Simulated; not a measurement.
Crystal: NiO2.

```xyz
3
Lattice="2.7988 0.0000 0.0000 -1.3994 2.4238 0.0000 0.0000 0.0000 4.6183" Properties=species:S:1:pos:R:3 pbc="T T T"
Ni    0.0000    0.0000    2.3091
O     0.0000    1.6159    1.3576
O     1.3994    0.8079    3.2607
```

The cell comes from a database or a generator and needn't be the stable form of this composition.

```yaml
Program: an electronic-structure code
Task: single point
Functional: PBE
Potentials_or_basis: all-electron LAPW, scalar-relativistic
Cutoff: 476 eV (chosen from the basis error)
Basis_error_allowed: 0.001 eV/atom
k_mesh: 11 × 11 × 6
Occupations: fermi-dirac, width 0.05 eV
Spin: collinear spin, ferromagnetic start
Starting_moments: "[1.0, 0.0, 0.0] μB"
```

On this cell: pressure 2.9 GPa; largest force 0.044 eV/Å; net moment 0.00 μB per cell; band gap on the k mesh 0.97 eV, indirect (least direct gap 1.22 eV).

The same run follows on a disturbed copy (atoms moved at random, drawn with an rms of 0.05 Å):

```
Ni O
1.0
     2.79878    0.00000    0.00000
    -1.39939    2.42382    0.00000
     0.00000    0.00000    4.61827
Ni O
1 2
Direct
  0.02051 0.02533 0.49286
  0.32709 0.67812 0.29194
  0.68161 0.33238 0.71194
```

Question: What does the disturbed cell give?

Answer: The energy moves by +28.6 meV/atom; pressure 1.4 GPa; largest force 1.696 eV/Å; net moment 0.00 μB per cell; band gap on the k mesh 0.86 eV, indirect (least direct gap 1.12 eV).

Forces in eV/Å, atoms in the order of the input:
```
Ni  -0.434 -1.033  1.274
O    0.729  0.389 -0.354
O   -0.295  0.644 -0.919
```

Stress tensor (GPa, compression positive):
```
 2.91 -1.85 -4.92
-1.85  2.49  1.46
-4.92  1.46 -1.17
```

Caveats: an odd mesh through Γ misses points on the zone boundary, where band edges often lie; the starting moments weren't kept.

Timing: of two timed runs behind this (PBE single point; inputs of 3 atoms), the shorter took 12 s of wall time and the longer 86 s, on 4 threads of AMD EPYC 9R45 (Zen 5). Launch command: `dft run input.yaml --threads 4 --pin off --max-ram 10240MiB --backend cpu --events-out ev --progress --plain --runs-dir out`. The hosts were shared, so the times are rough. The program was a development build.
